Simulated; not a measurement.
## FeSi$_{2}$: frozen-core PAW against all-electron methods

```
Fe Si
1.0
     2.64773    0.00000    0.00000
     0.00000    2.64773    0.00000
     0.00000    0.00000    5.05869
Fe Si
1 2
Direct
  0.00000 0.00000 0.00000
  0.50000 0.50000 0.27000
  0.50000 0.50000 0.73000
```

Atom numbers follow the list: Fe1, Si2, Si3.

The cell is COD entry 9016134, as deposited and not checked against the literature; nothing was relaxed. It differs from other determinations. The listed cell was then made from it by scaling, straining or moving an atom.

All numbers are computed: DFT, PBEsol, PAW with the program's default frozen-core files, scalar-relativistic; DFT, PBEsol, all-electron LAPW, scalar-relativistic.

For PAW: a Γ-centred 14×14×7 k mesh, Fermi–Dirac smearing of 0.08 eV, cutoff 420 eV, spin-polarised from start moments Fe1 3 μB (the moments died away, and the run ended non-magnetic); the PAW files were made with PBE, and the program remakes their frozen cores for this functional. LAPW targets a basis error of 0.5 meV/atom. The runs share mesh, smearing and spin set-up. Plane-wave (PAW) pressures include the program's estimate of the Pulay term.

Stress and pressure are positive in compression.

The change that made this cell: volume scaled by 0.96.

PAW results:

| quantity | PAW |
| --- | --- |
| pressure (GPa) | 7.25 |
| stress xx (GPa) | 7.33 |
| stress zz (GPa) | 7.10 |
| force on Si2, z (eV/Å) | 0.475 |

(1) What does all-electron LAPW give for the same quantities?

## Answers

(1) 
```
              quantity   LAPW
        pressure (GPa)   7.25
       stress xx (GPa)   7.35
       stress zz (GPa)   7.05
force on Si2, z (eV/Å)  0.477
```

Run times: of two timed runs behind this (inputs of 3 atoms), the shorter took 16 s of wall time and the longer 1.8 min, on one thread of Arm Neoverse V2. Launch command: `dft run input.yaml --threads 1 --pin off --max-ram 6144MiB --backend cpu --events-out ev --progress --plain --runs-dir out`. The hosts were shared, and the program was a development build.
